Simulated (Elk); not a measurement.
# TiC in Elk: convergence with rgkmax

The system is TiC.

```xyz
2
Lattice="0.0000 2.1657 2.1657 2.1657 0.0000 2.1657 2.1657 2.1657 0.0000" Properties=species:S:1:pos:R:3 pbc="T T T"
Ti    0.0000    0.0000    0.0000
C     2.1657    2.1657    2.1657
```

The cell is a database's computed one.

```yaml
Program: Elk 11.2.3 (patched build)
Task: convergence study
Functional: LDA
Potentials_or_basis: APW+lo
rgkmax: 4
k_mesh: 7 × 7 × 7
Occupations: fermi-dirac, width 0.05 eV
Spin: no spin polarisation
```

These are the settings of the first run; the series varies rgkmax, with any setting tied to it.

Hardware: 4 threads of Arm Neoverse V1 (shared host).

The values tried are 4, 5, 6, 7, 8, 9, 10, 11, loosest first. From which on does the energy stay within 1 meV/atom of the tightest run that finished?

From 9 on.

| rgkmax | energy less the tightest run, at zero smearing (meV/atom) | SCF cycles | CPU time (s) | peak memory (GiB) |
| --- | --- | --- | --- | --- |
| 4 | 2703.36 | 15 | 6.6 | 0.08 |
| 5 | 813.04 | 17 | 7.8 | 0.08 |
| 6 | 181.07 | 17 | 8.1 | 0.08 |
| 7 | 32.93 | 17 | 9 | 0.08 |
| 8 | 5.77 | 16 | 9.9 | 0.08 |
| 9 | 0.79 | 18 | 14 | 0.09 |
| 10 | 0.09 | 17 | 18 | 0.11 |
| 11 | 0.00 | 17 | 27 | 0.13 |

The tightest run that finished is the yardstick and may itself not be fully converged.
